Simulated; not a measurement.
## Fitting the LDA energy curve of HoBi

Symmetry: Fm-3m, No. 225, cubic system. Conventional cell: a = 6.228 Å, b = 6.228 Å, c = 6.228 Å, α = 90.00°, β = 90.00°, γ = 90.00°. Around Bi (site symmetry m-3m) lie 6 Ho at 3.11 Å. Around Ho (site symmetry m-3m) lie 6 Bi at 3.11 Å.

The cell was scaled at fixed shape and fractions and run with an electronic-structure code, all-electron LAPW, scalar-relativistic; LDA, k mesh 7 × 7 × 7 on the cell of 2 atoms, fermi-dirac occupations of 0.05 eV, collinear spin, ferromagnetic start, no spin-orbit coupling. Energies are those that the program minimises, any entropy of the smearing included. For a metal such a mesh isn't converged to the digits shown. The magnetic state is the one that the start led to, which needn't be the lowest. Plain semilocal runs treat an open f shell poorly.

| V (Å³/atom) | energy over the lowest row (meV/atom) |
| --- | --- |
| 28.3847 | 11.598 |
| 28.9886 | 3.468 |
| 29.5925 | 0.000 |
| 30.1964 | 0.719 |
| 30.8004 | ? |
| 31.4043 | 13.030 |
| 32.0082 | 23.877 |

Question: Fit the third-order Birch-Murnaghan form, give V0, B0 and B′, and predict the energy left open.

Answer: With y = (V0/V)^(2/3), E = E0 + (9 V0 B0/16) [(y - 1)³ B′ + (y - 1)² (6 - 4y)]. Least squares through the rows shown give V0 = 29.7830 Å³/atom, E0 = -0.202 meV, B0 = 52.83 GPa (1 eV/Å³ = 160.218 GPa) and B′ = 4.40, with a largest miss of 0.005 meV. At V = 30.8004 the form with these constants gives 5.192 meV; the run gave 5.193 meV an atom.

Time and hardware: the LDA equation of state behind this (2 atoms in its input) took 7.3 min (wall time) on 2 threads of Arm Neoverse V2. The host was shared, and the program was a development build.
